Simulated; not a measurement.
Gradients and hyperfine constants around a point defect in AlH3 with an H vacancy

Defect: an H vacancy, neutral cell, 31 atoms; a supercell of AlH3 (space group R-3c) built from an entry of the Crystallography Open Database (COD), with all atoms left at the host's positions.

```
Al H
1.0
    -4.43090   -2.55818    3.92480
     4.43090   -2.55818    3.92480
     0.00000    5.11636    3.92480
Al H
8 23
Cartesian
  0.0000 0.0000 0.0000
  0.0000 -2.5582 3.9248
  -2.2154 1.2791 3.9248
  2.2154 1.2791 3.9248
  0.0000 0.0000 5.8872
  0.0000 2.5582 1.9624
  2.2154 -1.2791 1.9624
  -2.2154 -1.2791 1.9624
  -3.8637 1.2791 6.8684
  -1.6483 -2.5582 6.8684
  -1.6483 0.0000 2.9436
  -1.3913 -0.1484 6.8684
  3.0396 -0.1484 6.8684
  0.8241 -1.4275 2.9436
  0.8241 -3.9856 6.8684
  0.8241 -1.1307 6.8684
  0.8241 1.4275 2.9436
  3.0396 2.7066 6.8684
  -1.3913 2.7066 6.8684
  -0.5672 -1.2791 4.9060
  3.8637 -1.2791 4.9060
  1.6483 2.5582 4.9060
  1.6483 0.0000 8.8308
  1.3913 0.1484 4.9060
  -3.0396 0.1484 4.9060
  -0.8241 1.4275 8.8308
  -0.8241 3.9856 4.9060
  -0.8241 1.1307 4.9060
  -0.8241 -1.4275 8.8308
  -3.0396 -2.7066 4.9060
  1.3913 -2.7066 4.9060
```

Atoms are numbered from 1 in the order listed; like atoms form one site, named after its first atom.

The vacancy sits at fractional position (0.4360, 0.5640, 0.7500).

Computed with an electronic-structure code: DFT, PBE, plane waves and PAW, scalar-relativistic, collinear spin, 420 eV cutoff, Γ-centred 3×3×3 k-points, Fermi–Dirac smearing 0.01 eV. Start moments as typed (μB): 0 0.5 0 0 0.5 0 0 0 0 0 0 0 0 0 0 0 0 0 0 0 0 0 0 0 0 0 0 0 0 0 0 by atom.

Conventions: |V_zz| ≥ |V_yy| ≥ |V_xx|, η = (V_xx − V_yy)/V_zz, C_Q = eQV_zz/h.

Moments used: Q(27Al) = 146.6 mb; Q(2H) = 2.858 mb.

A_iso = (2μ₀/3) g_e μB g_N μN ρ_s(0)/(2S h), the Fermi-contact part, from the all-electron spin density at the nucleus; none is given for heavy atoms that carry spin.

The last gradient column comes from a run on the pure host: its own cell of 8 atoms at the same lattice, PBE, 9×9×9 k-points, atoms as given. Small differences can come from the two k-meshes.

Q: What gradients do the nuclei at and around the defect feel?

A: The cell carries 1 unpaired electron (S = 1/2).

```
site  atoms alike  distance (Å)  V_zz (10²¹ V/m²)     η  C_Q (MHz)  V_zz (η) in the pure host  m (μB)   A_iso (MHz)
 Al2            2          1.71              1.39  0.01       4.92              -0.025 (0.00)    0.02  298.1 (27Al)
 H26            2          2.41              1.29  0.16      0.089                1.32 (0.15)    0.01     23.6 (1H)
 H24            2          2.41              1.32  0.15      0.091                1.32 (0.15)    0.01     26.9 (1H)
 H14            2          2.42              1.32  0.14      0.091                1.32 (0.15)    0.01     29.4 (1H)
 H12            2          2.42              1.30  0.17      0.089                1.32 (0.15)    0.01     26.3 (1H)
 H22            2          2.58              1.32  0.15      0.092                1.32 (0.15)    0.01     13.6 (1H)
 H13            2          2.85              1.32  0.15      0.091                1.32 (0.15)    0.00      0.2 (1H)
 Al3            2          3.20             0.042  0.34      0.148              -0.025 (0.00)    0.00   65.0 (27Al)
 Al4            2          3.37            -0.021  0.76     -0.073              -0.025 (0.00)    0.00   58.7 (27Al)
 Al1            2          4.19            -0.022  0.81     -0.077              -0.025 (0.00)    0.00   26.2 (27Al)
 H21            1          4.61              1.32  0.15      0.091                1.32 (0.15)    0.00      3.4 (1H)
```

The nearest sites are listed, then the nearest (where missing) and the farthest of each element: 11 of 17 sites, with |V_zz| up to 1.33 on the others.

Against the pure host, among the host's own atoms, the gradient tensor moves most on Al2 at 1.71 Å, by 1.39 along its most changed direction (V_zz from -0.025 to 1.39); on H21, the farthest listed (4.61 Å), it moves by 0.00.

The defect repeats with the cell of 31 atoms, so it feels its images. H21 lies about as near to a second image as to the first, so V_zz and η there (zeros too) aren't those beside a lone defect. The gap on the mesh is only 0.18 eV, so the electronic state itself may be unsound. With a gap of 0.2 eV on this mesh, small gradients can still move by 0.1 × 10²¹ V/m² or more as the k-mesh gets denser. The neighbours have not yet relaxed around the defect (largest force 0.22 eV/Å), so a real crystal will differ. Semilocal functionals spread defect spins too far and underestimate core polarisation.

Of two timed runs behind this (inputs of 8 to 31 atoms), the shorter took 12 s of wall time and the longer 51 s, on one thread of Arm Neoverse N1 or Arm Neoverse V1. Launch command of the longer: `dft run input.yaml --threads 1 --pin off --max-ram 2560MiB --backend cpu --events-out ev --progress --plain --runs-dir out`. The machines were shared with other jobs. The program was a development build.
